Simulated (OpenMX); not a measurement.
## ZrPbO3 under changes of volume

One of the cells (14.359 Å³/atom); the others are scaled copies at fixed shape and fractional positions:

```xyz
5
Lattice="4.1340 0.0000 0.0000 0.0000 2.9450 2.9485 0.0000 -2.9450 2.9485" Properties=species:S:1:pos:R:3 pbc="T T T"
Pb    0.0000    0.0000    0.0000
Zr    2.0670    0.0000    3.1313
O     0.0000    0.0000    3.0664
O     2.0670   -1.4136    1.6394
O     2.0670    1.4136    1.6394
```

- Program: OpenMX 3.8.5
- Functional: LDA
- Potentials or basis: OpenMX 2013 LDA set, Pb8.0-s3p2d2f1, Zr7.0-s3p2d2, O6.0-s2p2d1, fixed grid of 56 × 56 × 56 points
- k mesh: 7 × 7 × 7
- Occupations: fermi-dirac, width 0.05 eV
- Spin: no spin polarisation

```tsv
volume (Å³/atom)	energy over the lowest point (meV/atom)	gap on the mesh (eV)	largest force (eV/Å)
13.497	15.90	2.63	1.127
13.784	4.30	2.55	1.072
14.072	0.00	2.47	1.024
14.359	2.28	2.39	0.981
14.646	10.51	2.32	0.938
14.933	?	?	?
15.220	42.34	2.19	0.865
```

Task: What does the run at 14.933 Å³/atom give?

Result: Energy over the lowest point 24.05 meV/atom; gap on the mesh 2.26 eV; largest force 0.899 eV/Å.

Worked out: A Birch-Murnaghan fit of order 3 (a polynomial in V^(-2/3)) to the other rows has its minimum at 14.11 Å³/atom with B0 = V·E''(V) = 178 GPa and B' = 4.2 at fixed shape and positions, which overstates the stiffness. It gives 24.03 meV/atom at 14.933 Å³/atom, against the run's 24.05. A straight line through the other rows of the gap, of slope -3.68 eV per unit of ln V, gives 2.25 eV, against the run's 2.26.

Energies are extrapolated to zero smearing.

Caveats: the basis has few d functions beyond the semicore shells, which can make volumes several per cent too large; spin-orbit coupling is left out, which as a rule narrows the gap of such compounds by several tenths of an eV; an odd mesh through Γ misses points on the zone boundary, where band edges often lie; the basis of atomic orbitals isn't converged, which shifts pressures, moduli and gaps; forces of over 1 eV/Å show positions far from the minimum, so gaps and moduli don't describe the material at rest (some runs).

Cost: 7 timed runs behind this (LDA single point; inputs of 5 atoms) took 4.5 to 5.1 min of wall time each (median 4.7 min), on one thread of Arm Neoverse V1. Launch command: `openmx ZrPbO3.dat -nt 1 > ZrPbO3.std`. The hosts were shared with other jobs, which can slow a run.
